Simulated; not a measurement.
Settings compared: YbB$_{2}$

The command:

```bash
dft run input.yaml --threads 1 --pin off --max-ram 2560MiB --backend cpu --events-out ev --progress --plain --runs-dir out
```

Input:

```yaml
crystal:
  lattice:
    - [6.43318511, 0.0, 0.0]
    - [-1.60829628, 2.78564852, 0.0]
    - [0.0, 0.0, 3.69280224]
  atoms:
    - { symbol: Yb, position: [0.0, 0.0, 0.0] }
    - { symbol: Yb, position: [0.5, 0.0, 0.0] }
    - { symbol: B, position: [0.16665, 0.6667, 0.5] }
    - { symbol: B, position: [0.66665, 0.6667, 0.5] }
    - { symbol: B, position: [0.3333, 0.3333, 0.5] }
    - { symbol: B, position: [0.8333, 0.3333, 0.5] }
kpoints:
  mp_grid: { grid: [3, 6, 5], shift: [0, 0, 0] }
magnetization:
  spin_polarized: true
scf:
  occupations: { method: fermi_dirac }
hamiltonian:
  pseudopotentials: { kind: paw }
  xc: pbe
  hubbard: { projectors: atomic, sites: [{ species: Yb, l: f, u_eff: 2.38 }] }
basis:
  ecutwfc: 420
output:
  forces: true
  stress: true
  eigenvalues: true
```

Origin of the cell: a database entry, scaled a little.

The smearing width isn't typed, so it takes its default of 0.1 eV.

Output of this run (shortened):

```
band count auto-derived: 37 (N_el = 60.0; filled up to band 30; 36 by the electrons, moments and atoms)
Pseudopotentials: kind: paw
Pseudopotential: Yb, paw, valence charge 24, recommended cutoff 420 eV (normal), Yb.paw
Pseudopotential: B, paw, valence charge 3, recommended cutoff 420 eV (normal), B.paw
Functional definition: PBE
  exchange = pbe_x(kappa = kappa, mu = beta*pi^2/3)
  correlation = pbe_c(beta = beta)
Crystal: 6 atoms, lattice volume = 66.177 Å³
Basis set: ecut = 420 eV, 1329 PW (Γ), exchange–correlation on 90×48×50 points (8 copies of the dense FFT grid, shifted against one another)
Bands: 41, of which v1, the nominal top of the filled ones, is band 30 counted from 1 (29 counted from 0)
Symmetry: 4 space group operations
Space group: Amm2 (ITA 38), of the structure as read, at distance tolerance 4.0e-5 Å
[… 5 lines left out …]
Initial density: superposition of atomic densities (chi_scale 0.1, normalization cell)
Functional: x = pbe(κ = 0.804, μ = 0.219515), c = pbe(β = 0.066725)
SCF iter   1: F=—  HF=-28217.985136 eV  Δρ=1.12e-1  dr2=9.28e0  dr2_m=3.18e0  M=-0.843 μB ∫|m|=0.859 μB  defer=25
SCF iter   2: F=—  HF=-28216.084585 eV  Δρ=5.88e-2  dr2=2.94e0  dr2_m=1.35e0  M=-0.744 μB ∫|m|=0.766 μB
SCF iter   3: F=—  HF=-28215.894119 eV  Δρ=4.66e-2  dr2=1.81e0  dr2_m=3.02e-1  M=-0.862 μB ∫|m|=0.936 μB  defer=1
SCF iter   4: F=—  HF=-28214.872703 eV  Δρ=4.84e-3  dr2=2.73e-2  dr2_m=9.50e-4  M=-0.795 μB ∫|m|=0.869 μB
SCF iter   5: F=—  HF=-28214.919964 eV  Δρ=1.67e-2  dr2=1.36e-2  dr2_m=1.26e-1  M=-0.418 μB ∫|m|=0.467 μB
[… 13 lines left out …]
SCF iter   8: F=—  HF=-28214.932789 eV  Δρ=1.93e-5  dr2=4.40e-7  dr2_m=2.18e-8  M=0.001 μB ∫|m|=0.001 μB
SCF iter   9: F=—  HF=-28214.932787 eV  Δρ=1.28e-5  dr2=1.22e-7  dr2_m=1.62e-8  M=0.000 μB ∫|m|=0.000 μB
SCF iter  10: F=—  HF=-28214.932787 eV  Δρ=9.48e-6  dr2=1.41e-7  dr2_m=2.50e-9  M=-0.000 μB ∫|m|=0.000 μB
SCF iter  11: F=—  HF=-28214.932787 eV  Δρ=4.37e-6  dr2=2.73e-8  dr2_m=6.51e-10  M=-0.000 μB ∫|m|=0.000 μB
SCF iter  12: F=-28214.932787 eV  HF=-28214.932787 eV  Δρ=4.19e-6  dr2=3.92e-8  dr2_m=1.13e-12  M=0.000 μB ∫|m|=0.000 μB
SCF 1 converged in 12 iterations: F = -28214.932787 eV  dr2 = 3.92e-8
SCF converged after 23 iterations (11 of them in the search for the orbital order of the open f shells)
Stability not told: one more pass did not bear out a value that the check read (along that value's direction the trial steps together read 2.5e-1, that pass 2.0e-1); the value that it reports […]
Magnetization: 0.0000 μB (30.0000 up, 30.0000 down)
Absolute magnetization: 0.0000 μB (∫|ρ↑−ρ↓|, with the PAW one-centre terms)
Spin contamination: 0.0000 ħ² per cell (⟨S²⟩ above its minimum at these occupations)
Per-site moments (μB) at R_I (Å): [(1.816e-6, 1.080193), (1.816e-6, 1.080193), (1.449e-7, 0.765977), (1.449e-7, 0.765977), (1.452e-7, 0.765977), (1.452e-7, 0.765977)]
Free energy (F): -28214.932787 eV
Harris-Foulkes:  -28214.932787 eV  (|F-HF|=5.30e-8)
Internal energy: -28214.735571 eV  (E = F + TS)
E sigma→0 (E₀):  -28214.834179 eV
Entropy (-TS):   -0.197215 eV (-32.869 meV/atom)
Fermi energy:    15.420259 eV
--- Per-component energies (eV) ---
  E_band       = 364.639155
  E_kinetic    = 935.274722
  E_local      = -11193.270209  (includes V_loc(G=0)·N_el)
  E_nonlocal   = 1102.445060
  E_hartree    = 4937.342456
  E_xc         = -469.598832
  E_vxc        = -578.630771  (∫ρ·V_xc dr)
  E_hubbard    = 0.905415  (on-site DFT+U / exact-exchange correction)
  E_vhub       = -30.571967  (the Hubbard potential's part of the band-sum identity)
  E_paw        = -15000.855016  (= ΣΔE_a)
  E_vpaw       = 254.735171  (= ΣTr[D̂ρ^β])
  E_aug_tail   = -0.000005  (compensation charges beyond the density's cutoff)
  E_ewald      = -8526.979163
[… 6 lines left out …]
  atom   3  B      0.000494    -0.001073    -0.000000
  atom   4  B      0.000494    -0.001073    -0.000000
  atom   5  B      0.000492     0.001073     0.000000
  atom   6  B      0.000492     0.001073     0.000000
  max |Σ_I F_I| component: 1.63e-7 eV/Å
--- Stress (GPa, compression-positive) ---
        6.032604       0.000096       0.000000
        0.000096       6.025096       0.000000
        0.000000       0.000000      16.676514
  P = ⅓ Tr σ = 9.5781 GPa (95.781 kbar)
Occupation matrices written to <dir>
```

The same input was run again with these changes:

1. `accuracy` default → low; `hamiltonian.hubbard` { projectors: atomic, sites: [{ species: Yb, l: f, u_eff: 2.38 }] } → { sites: [{ species: Yb, l: f, u_eff: 1.0 }], double_counting: fll }
2. `magnetization` { spin_polarized: true } → { spin_polarized: true } (starts: small); typed moments: Yb1 0.2, Yb2 0.2, B3 0.2, B4 0.2, B5 0.2, B6 0.2
3. `basis.ecutwfc` 420 → "400 eV"; `hamiltonian.xc` pbe → pbesol; `scf.mixing.algorithm` default → broyden; `scf.mixing.beta` default → 0.05
4. `scf.n_extra_bands` default → 16

| run | end | SCF iterations | P (GPa) | max force component (eV/Å) | moment (μB) | ΔE(σ→0) (meV/atom) |
| --- | --- | --- | --- | --- | --- | --- |
| base | converged | 23 | 9.58 | 0.001 | 0.00 | 0 |
| 1 | converged | 27 | 8.67 | 0.001 | 0.00 | – |
| 2 | converged | 26 | 9.58 | 0.001 | 0.00 | 0.00 |
| 3 | cut by time | 75 | – | – | – | – |
| 4 | converged | 21 | 9.58 | 0.001 | 0.00 | 0.00 |

Energies are compared only where functional, datasets, charge and starting cell are the same.

Not properties of the system: run 1 (too coarse or loose: `accuracy` = low).

Caveats of the base run: no spin-orbit coupling, though heavy elements are present; the k mesh is coarse if the cell is a metal.

Run 1: spin is on but no moment was typed.
Run 2: a starting moment was lost; typed moments were cut to what the open shells hold.

The base run took 2 min on 1 thread of Arm Neoverse V1, on a shared host, peak memory 0.47 GiB, from the program's own first density.
